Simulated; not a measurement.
Calculated gradients around a point defect for PbSe with Cl replacing Se

Defect: Cl replacing Se, cell charge +1, 54 atoms; a supercell of PbSe (rock salt type, Fm-3m) built from an entry of the Crystallography Open Database (COD), with all atoms left at the host's positions.

```
Pb Cl Se
1.0
     0.00000    9.18195    9.18195
     9.18195    0.00000    9.18195
     9.18195    9.18195    0.00000
Pb Cl Se
27 1 26
Direct
  0.00000 0.00000 0.00000
  0.00000 0.00000 0.33333
  0.00000 0.00000 0.66667
  0.00000 0.33333 0.00000
  0.00000 0.33333 0.33333
  0.00000 0.33333 0.66667
  0.00000 0.66667 0.00000
  0.00000 0.66667 0.33333
  0.00000 0.66667 0.66667
  0.33333 0.00000 0.00000
  0.33333 0.00000 0.33333
  0.33333 0.00000 0.66667
  0.33333 0.33333 0.00000
  0.33333 0.33333 0.33333
  0.33333 0.33333 0.66667
  0.33333 0.66667 0.00000
  0.33333 0.66667 0.33333
  0.33333 0.66667 0.66667
  0.66667 0.00000 0.00000
  0.66667 0.00000 0.33333
  0.66667 0.00000 0.66667
  0.66667 0.33333 0.00000
  0.66667 0.33333 0.33333
  0.66667 0.33333 0.66667
  0.66667 0.66667 0.00000
  0.66667 0.66667 0.33333
  0.66667 0.66667 0.66667
  0.16667 0.16667 0.16667
  0.16667 0.16667 0.50000
  0.16667 0.16667 0.83333
  0.16667 0.50000 0.16667
  0.16667 0.50000 0.50000
  0.16667 0.50000 0.83333
  0.16667 0.83333 0.16667
  0.16667 0.83333 0.50000
  0.16667 0.83333 0.83333
  0.50000 0.16667 0.16667
  0.50000 0.16667 0.50000
  0.50000 0.16667 0.83333
  0.50000 0.50000 0.16667
  0.50000 0.50000 0.50000
  0.50000 0.50000 0.83333
  0.50000 0.83333 0.16667
  0.50000 0.83333 0.50000
  0.50000 0.83333 0.83333
  0.83333 0.16667 0.16667
  0.83333 0.16667 0.50000
  0.83333 0.16667 0.83333
  0.83333 0.50000 0.16667
  0.83333 0.50000 0.50000
  0.83333 0.50000 0.83333
  0.83333 0.83333 0.16667
  0.83333 0.83333 0.50000
  0.83333 0.83333 0.83333
```

Atoms are numbered from 1 in the order listed; like atoms form one site, named after its first atom.

The defect sits at fractional position (0.1667, 0.1667, 0.1667).

All values are calculated (DFT, PBE, plane waves and PAW, scalar-relativistic, 420 eV cutoff, Γ-centred 2×2×2 k-points, Fermi–Dirac smearing 0.01 eV, cell charge +1), not measured.

Conventions: |V_zz| ≥ |V_yy| ≥ |V_xx|, η = (V_xx − V_yy)/V_zz, C_Q = eQV_zz/h.

Moments used: Q(35Cl) = -81.12 mb. A dash for C_Q marks nuclei without such a moment.

**Question.** List the sites by distance from the defect with their parameters.

**Answer.** The run is not spin-polarised.

```tsv
site	atoms alike	distance (Å)	V_zz (10²¹ V/m²)	η	C_Q (MHz)
Cl	1	0.00	0.00	–	0
Pb2	6	3.06	17.11	0.00	–
Se29	12	4.33	-1.03	0.38	–
Pb1	8	5.30	0.019	0.00	–
Se42	6	6.12	2.70	0.00	–
Pb6	12	6.84	-1.82	0.11	–
Se32	8	7.50	0.077	0.00	–
Pb27	1	9.18	0.00	–	–
```

In the pure host every site is cubic and has no gradient, so all of these come from the defect and its images; values under about 0.05 can also be numerical noise.

The impurity has 6 Pb at 3.06 Å.

The defect repeats with the cell of 54 atoms, so it feels its images. Pb6, Se32 and Pb27 lie about as near to a second image as to the first, so V_zz and η there (zeros too) aren't those beside a lone defect. A uniform background compensates the cell's charge. Spin–orbit coupling is left out, which by the program's warning shifts gradients at and beside heavy atoms such as Pb by some per cent, and by up to a factor of two. With a gap of 0.3 eV on this mesh, small gradients can still move by 0.1 × 10²¹ V/m² or more as the k-mesh gets denser. The neighbours have not yet relaxed around the defect (largest force 0.51 eV/Å), and relaxing can change the values around it severalfold.

The run behind this (54 atoms in its input) took 2.1 min (wall time) on 4 threads of Arm Neoverse V1, with a peak memory of 7.4 GiB. Command: `dft run input.yaml --threads 4 --pin off --max-ram 10240MiB --backend cpu --events-out ev --progress --plain --runs-dir out`. The machine was shared, and the program was a development build.
